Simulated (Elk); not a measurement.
**CoO in Elk: convergence with k mesh**

CoO:

```
Co O
1.0
     0.00000    2.13150    2.13150
     2.13150    0.00000    2.13150
     2.13150    2.13150    0.00000
Co O
1 1
Cartesian
  0.0000 0.0000 0.0000
  2.1315 2.1315 2.1315
```

```yaml
Program: Elk 11.2.3 (patched build)
Task: convergence study
Functional: PBE
Potentials_or_basis: APW+lo
rgkmax: 8
k_mesh: 2 × 2 × 2
Occupations: fermi-dirac, width 0.05 eV
Spin: collinear spin, ferromagnetic start
Seed_fields_in_the_spheres: "[2.0, 0.0] a.u."
```

These are the settings of the first run; the series varies k mesh, with any setting tied to it.

Hardware: 4 threads of Intel(R) Xeon(R) 6975P-C (Granite Rapids), with other jobs on the host.

Q: The values tried are 2 × 2 × 2, 4 × 4 × 4, 6 × 6 × 6, 7 × 7 × 7, 9 × 9 × 9, 11 × 11 × 11, 13 × 13 × 13, 16 × 16 × 16, loosest first. From which on does the largest site moment stay within 0.02 μB of the tightest run that finished?

A: From 7 × 7 × 7 on.

```
      k mesh  energy less the tightest run, at zero smearing (meV/atom)  largest site moment (μB)  SCF cycles  CPU time (s)  peak memory (GiB)
   2 × 2 × 2                                                     160.31                      1.03          56            46               0.26
   4 × 4 × 4                                                      -3.54                      2.23          25            38                0.2
   6 × 6 × 6                                                      -2.96                      2.50          25            61                0.2
   7 × 7 × 7                                                      -0.10                      2.58          24            63               0.22
   9 × 9 × 9                                                       0.26                      2.58          23            95               0.22
11 × 11 × 11                                                      -0.23                      2.58          22           140               0.22
13 × 13 × 13                                                      -0.05                      2.59          24           210               0.22
16 × 16 × 16                                                       0.00                      2.59          22           320               0.24
```

Against the tightest run, the energy stays within 1 meV/atom from 7 × 7 × 7 on. Meshes of other sizes hit other points, so gaps and Fermi surfaces needn't settle smoothly. The tightest run that finished is the yardstick and may itself not be fully converged.

Caveat, for the tightest run too: no other magnetic states were tried; a cell with one magnetic atom can't hold antiferromagnetic order, which such compounds often take; semilocal functionals often make such compounds metallic where correlation or magnetic order opens a gap, which also shifts bond lengths; some core charge leaks from the spheres.
